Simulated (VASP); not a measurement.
Runs of VASP 6.6.1 on InTe. It takes space group Fm-3m (No. 225, cubic). The conventional cell has a = 6.160 Å, b = 6.160 Å, c = 6.160 Å, α = 90.00°, β = 90.00°, γ = 90.00°. Te (site symmetry m-3m) is surrounded by 6 In at 3.08 Å. In (site symmetry m-3m) has 6 Te at 3.08 Å as nearest neighbours. 

```tsv
potentials or basis	k mesh	cutoff (eV)	smearing	mesh quality	gap on the mesh (eV)	pressure (GPa)
VASP PAW PBE potentials, release 64 (Te, In_d)	8 × 8 × 8	520	gaussian 0.026 eV	not flagged	none	3.0
VASP PAW PBE potentials, release 64 (Te_GW, In_d_GW)	4 × 4 × 4	500	gaussian 0.02 eV	coarse	none	2.4
VASP PAW PBE potentials, release 64 (Te_GW, In_d_GW)	5 × 5 × 5	450	gaussian 0.02 eV	not flagged	none	(a)
VASP PAW PBE potentials, release 64 (Te, In_d)	8 × 8 × 8	520	gaussian 0.025 eV	not flagged	none	3.0
VASP PAW PBE potentials, release 64 (Te, In_d)	8 × 8 × 8	520	gaussian 0.02 eV	not flagged	none	3.0
```

Alike in all rows: task single point; level PBE; no spin polarisation; cell as given.

Problem. Estimate the missing entries.

Solution. (a) 2.2.

Caveats: some runs use coarse meshes.

A k mesh can miss the band edges, and the runs leave out spin-orbit coupling on In, Te.

A gap of «none» marks a metal or a gap under the smearing width.

Cost: 5 timed runs behind this (PBE single point; inputs of 2 atoms) took 14 to 36 s of wall time each (median 19 s), on one MPI rank of various AMD EPYC and Intel Xeon processors. Launch command: `mpirun -np 1 vasp_std > vasp.out`. The hosts were shared with other jobs.
